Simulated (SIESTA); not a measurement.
SbPt in SIESTA: convergence with EnergyShift

Crystal: SbPt.

```
CELL_PARAMETERS angstrom
4.12000 0.00000 0.00000
-2.06000 3.56802 0.00000
0.00000 0.00000 5.47000
ATOMIC_POSITIONS crystal
Pt 0.00175 0.00410 0.49856
Pt 0.99068 0.99850 0.99591
Sb 0.65467 0.32161 0.74768
Sb 0.33154 0.67070 0.24422
```

The cell isn't the ideal one: atoms moved at random, drawn with an rms of 0.05 Å.

```yaml
Program: SIESTA 5.4.2
Task: single point
Functional: LDA
Potentials_or_basis: PseudoDojo 0.4 standard (LDA files)
Basis: DZP (energy shift 0.05 Ry)
Grid_cutoff: 800 Ry
Energy_shift: 0.05 Ry
k_mesh: 6 × 6 × 4
Occupations: fermi-dirac, width 0.05 eV
Spin: no spin polarisation
```

These are the settings of the first run; the series varies EnergyShift, with any setting tied to it.

Hardware: 1 thread of Arm Neoverse V2 (shared host).

| EnergyShift | energy less the tightest run, at zero smearing (meV/atom) | pressure (GPa) | largest force (eV/Å) | SCF cycles | CPU time (s) | peak memory (GiB) |
| --- | --- | --- | --- | --- | --- | --- |
| 0.05 | 4585.48 | -19.93 | 0.405 | 11 | 20 | 0.25 |
| 0.03 | 2451.76 | -7.36 | 0.458 | 11 | 25 | 0.28 |
| 0.02 | 1532.43 | -2.16 | 0.446 | 11 | 31 | 0.3 |
| 0.01 | 672.47 | 1.22 | 0.451 | 10 | 40 | 0.34 |
| 0.005 | 281.51 | 3.93 | 0.474 | 10 | 52 | 0.39 |
| 0.003 | 144.19 | 4.85 | 0.473 | 10 | 65 | 0.43 |
| 0.002 | 75.45 | 4.79 | 0.469 | 10 | 79 | 0.47 |
| 0.001 | 0.00 | 4.30 | 0.470 | 10 | 110 | 0.53 |

Against the tightest run, the largest force stays within 0.005 eV/Å from 0.005 on. Not settled before the last step: the energy (to 1 meV/atom), the pressure (to 0.1 GPa). The tightest run that finished is the yardstick and may itself not be fully converged.

Caveat, for the tightest run too: semicore shells carry a single zeta, which can move pressures by several GPa and volumes by a few percent; the basis of atomic orbitals isn't converged, which shifts pressures, moduli and gaps. The run has no spin-orbit coupling, so splittings on Pt, Sb are missing.
